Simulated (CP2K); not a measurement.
Write the native input for CP2K 2026.2 that does the following.

```
Task                                : single point
Functional                          : PBEsol
Potentials or basis                 : GTH_POTENTIALS Ni GTH-PBE-q18, Ti GTH-PBE-q12; TZVP-MOLOPT-SR-GTH basis
Density cutoff                      : 8163 eV
k mesh                              : 9 × 9 × 9
Occupations                         : fermi-dirac, width 0.05 eV
Spin                                : collinear spin, ferromagnetic start
Starting moments                    : [1.0, 1.0] μB
SCF solver                          : diagonalisation with k points
Quickstep method                    : GPW
EPS_DEFAULT                         : 1.0E-10
EPS_SCF                             : 1.0E-6
MAX_SCF                             : 150
SCF_GUESS                           : ATOMIC
k points reduced by the point group : yes
Mesh centred on Gamma               : yes
CHOLESKY                            : OFF
EPS_EIGVAL                          : 1.0E-7
MIXING METHOD                       : PULAY_MIXING
MIXING ALPHA                        : 0.4
NBUFFER                             : 6
NGRIDS                              : 4
Basis sets                          : Ni TZVP-MOLOPT-SR-GTH-q18, Ti TZVP-MOLOPT-SR-GTH-q12
Potentials                          : Ni GTH-PBE-q18 of GTH_POTENTIALS, Ti GTH-PBE-q12 of GTH_POTENTIALS
MULTIPLICITY of the start           : 3
ADDED_MOS                           : [16, 18]
REL_CUTOFF (Ry)                     : 60 Ry
MIXING BETA (1/bohr)                : 1.5 1/bohr
CUTOFF of the grids                 : 600 Ry
```

Crystal: TiNi.

```
Ni Ti
1.0
     2.98807    0.00000    0.00000
     0.00000    2.98807    0.00000
     0.00000    0.00000    2.98807
Ni Ti
1 1
Direct
  0.98114 0.00126 0.98664
  0.50187 0.49515 0.50955
```

The cell comes from a database or a generator and needn't be the stable form of this composition.

The cell isn't the ideal one: atoms moved at random, drawn with an rms of 0.05 Å.

The input as run:

tini_scf.inp

```
&GLOBAL
  PROJECT tini_scf
  RUN_TYPE ENERGY_FORCE
  PRINT_LEVEL LOW
&END GLOBAL
&FORCE_EVAL
  METHOD QS
  STRESS_TENSOR ANALYTICAL
  &DFT
    BASIS_SET_FILE_NAME BASIS_MOLOPT_UCL
    POTENTIAL_FILE_NAME GTH_POTENTIALS
    UKS T
    MULTIPLICITY 3
    &MGRID
      CUTOFF 600
      REL_CUTOFF 60
      NGRIDS 4
    &END MGRID
    &QS
      METHOD GPW
      EPS_DEFAULT 1.0E-10
    &END QS
    &KPOINTS
      SCHEME MONKHORST-PACK 9 9 9
      GAMMA_CENTERED T
      SYMMETRY T
      SYMMETRY_BACKEND SPGLIB
    &END KPOINTS
    &SCF
      SCF_GUESS ATOMIC
      EPS_SCF 1.0E-6
      MAX_SCF 150
      ADDED_MOS 16 18
      CHOLESKY OFF
      EPS_EIGVAL 1.0E-7
      &DIAGONALIZATION ON
        ALGORITHM STANDARD
      &END DIAGONALIZATION
      &MIXING ON
        METHOD PULAY_MIXING
        ALPHA 0.4
        BETA 1.5
        NBUFFER 6
      &END MIXING
      &SMEAR ON
        METHOD FERMI_DIRAC
        ELECTRONIC_TEMPERATURE 580.23
      &END SMEAR
    &END SCF
    &XC
      &XC_FUNCTIONAL
        &PBE
          PARAMETRIZATION PBESOL
        &END PBE
      &END XC_FUNCTIONAL
    &END XC
    &PRINT
      &KPOINTS ON
      &END KPOINTS
      &MULLIKEN ON
      &END MULLIKEN
      &MO ON
        ENERGIES T
        OCCUPATION_NUMBERS T
        &EACH
          QS_SCF 0
        &END EACH
        ADD_LAST NUMERIC
      &END MO
      &LOWDIN ON
      &END LOWDIN
      &HIRSHFELD ON
        SHAPE_FUNCTION DENSITY
      &END HIRSHFELD
      &E_DENSITY_CUBE ON
        STRIDE 2
      &END E_DENSITY_CUBE
      &V_HARTREE_CUBE ON
        STRIDE 2
      &END V_HARTREE_CUBE
      &ELF_CUBE ON
        STRIDE 2
      &END ELF_CUBE
    &END PRINT
  &END DFT
  &SUBSYS
    &CELL
      ABC 2.9880661300 2.9880661300 2.9880661300
      ALPHA_BETA_GAMMA 90.0000000000 90.0000000000 90.0000000000
      PERIODIC XYZ
    &END CELL
    &COORD
      SCALED
      Ni  -0.0188650000 0.0012600000 -0.0133620000
      Ti  0.5018710000 0.4951510000 0.5095530000
    &END COORD
    &KIND Ni
      BASIS_SET TZVP-MOLOPT-SR-GTH-q18
      POTENTIAL GTH-PBE-q18
      MAGNETIZATION 1.0
    &END KIND
    &KIND Ti
      BASIS_SET TZVP-MOLOPT-SR-GTH-q12
      POTENTIAL GTH-PBE-q12
      MAGNETIZATION 1.0
    &END KIND
    &PRINT
      &ATOMIC_COORDINATES ON
      &END ATOMIC_COORDINATES
      &CELL ON
      &END CELL
      &SYMMETRY ON
      &END SYMMETRY
    &END PRINT
  &END SUBSYS
  &PRINT
    &FORCES ON
    &END FORCES
    &STRESS_TENSOR ON
    &END STRESS_TENSOR
  &END PRINT
&END FORCE_EVAL
```

Potentials or basis: GTH_POTENTIALS Ni GTH-PBE-q18, Ti GTH-PBE-q12; TZVP-MOLOPT-SR-GTH basis.

Command:

```sh
$ OMP_NUM_THREADS=1 cp2k.psmp -i tini_scf.inp -o tini_scf.out
```

Results of the run:

```
Pressure          : -2.3 GPa
Largest force     : 0.394 eV/Å
Net moment        : 0.00 μB per cell
Absolute moment   : 0.00 μB per cell
Mulliken charges  : Ni -0.12; Ti +0.12 e
Hirshfeld charges : Ni -0.14; Ti +0.14 e
```

Caveat: Mulliken charges move with the basis; the potentials were made for another functional, which shifts forces and pressure; the basis of atomic orbitals isn't converged, which shifts pressures, moduli and gaps.

Wall time 7.2 min on 1 thread of Arm Neoverse V1 (shared host), peak memory 0.64 GiB.
